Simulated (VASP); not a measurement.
A run of VASP 6.6.1 is set up as follows.

File INCAR:

```
PREC     = Accurate       # precision mode
ENCUT    = 520            # plane-wave cutoff, eV
EDIFF    = 1E-7           # SCF threshold, eV
ISMEAR   = 0              # smearing method
SIGMA    = 0.023          # smearing width, eV
LREAL    = F              # projectors in reciprocal space
LASPH    = T              # aspherical terms in the spheres
NELM     = 80             # most SCF steps
ALGO     = Normal         # electronic algorithm
ISIF     = 2              # what is computed and relaxed
LWAVE    = F              # write WAVECAR
LCHARG   = F              # write CHGCAR
GGA      = PE             # functional
NBANDS   = 19             # bands
```

Contents of KPOINTS:

```
Automatic mesh
0
Gamma
  9 9 5
```

File POSCAR:

```
TiSe2
1.0
    3.5360000000      0.0000000000      0.0000000000
   -1.7680000000      3.0622658278      0.0000000000
    0.0000000000      0.0000000000      6.0040000000
Se Ti
2 1
Direct
    0.6666666667      0.3333333333      0.7448000000
    0.3333333333      0.6666666667      0.2552000000
    0.0000000000      0.0000000000      0.0000000000
```

Potentials or basis: VASP PAW PBE potentials, release 64 (Se, Ti_sv).

Launch:

```console
$ cat potpaw_PBE.64/Se/POTCAR potpaw_PBE.64/Ti_sv/POTCAR > POTCAR
$ mpirun -np 1 vasp_std > vasp.out
```

(1) Predict the pressure.

(2) What does it give for the band gap on the k mesh?

Answers

(1) 1.5 GPa.

(2) none (metal or under the smearing width).

Caveat: this functional lacks dispersion, which binds the layers, so the pressure and a relaxed spacing across them are unreliable.

Timing: the PBE single point behind this (3 atoms in its input) needed 40 s on one MPI rank of Intel Xeon Platinum 8488C (Sapphire Rapids). The host was shared with other jobs, which can slow a run.
